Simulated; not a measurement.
# Two inputs for Al2Mo3C

Cell: a Materials Project structure (computed, not necessarily an observed phase).

Space group P4_132 (No. 213); a = 6.8536 Å.

```
site  Wyckoff  site symmetry       x       y       z
  Al       8c            .3.  0.5668  0.4332  0.9332
  Mo      12d            ..2  0.6250  0.2984  0.5484
   C       4a            .32  0.8750  0.1250  0.6250
```

One atom of each set is listed.

Reference run. Computed with an electronic-structure code: DFT, PBE, plane waves and PAW, scalar-relativistic, 420 eV cutoff, Γ-centred 5×5×5 k-points, Fermi–Dirac smearing 0.05 eV.

Problem. The input is changed as follows: `total_charge`: not typed → -4; `scf.max_iter`: not typed → 80. What happens to V_zz (10²¹ V/m²) and η?

Solution. 

```tsv
site	V_zz reference	η reference	V_zz changed	η changed
Al	-0.77	0.00	-0.72	0.00
Mo	-12.63	0.86	-11.45	0.98
C	-0.80	0.00	-0.76	0.00
```

The largest change of V_zz is on Mo, from -12.63 to -11.45. In per cent, |V_zz| changes by -9 on Mo (all sites that start above 2). The changed cell holds a charge of -4 on a uniform background, so it isn't the neutral crystal. SCF iterations: 7 and 8. The changed input holds a charge that the system can't hold, so its numbers aren't properties of the crystal.

On the reference run: With no gap above 0.1 eV, as in a metal, the gradients can converge slowly in k. Without spin–orbit coupling (the program notes it for Mo) the gradients can shift by some per cent, and by up to a factor of two, as the program warns.

Time and hardware: of two timed runs behind this (inputs of 24 atoms), the shorter needed 56 s of wall time and the longer 64 s, on one thread of Intel Xeon Platinum 8488C (Sapphire Rapids). Launch command: `dft run input.yaml --threads 1 --pin off --max-ram 2560MiB --backend cpu --events-out ev --progress --plain --runs-dir out`. The hosts were shared, and the program was a development build.
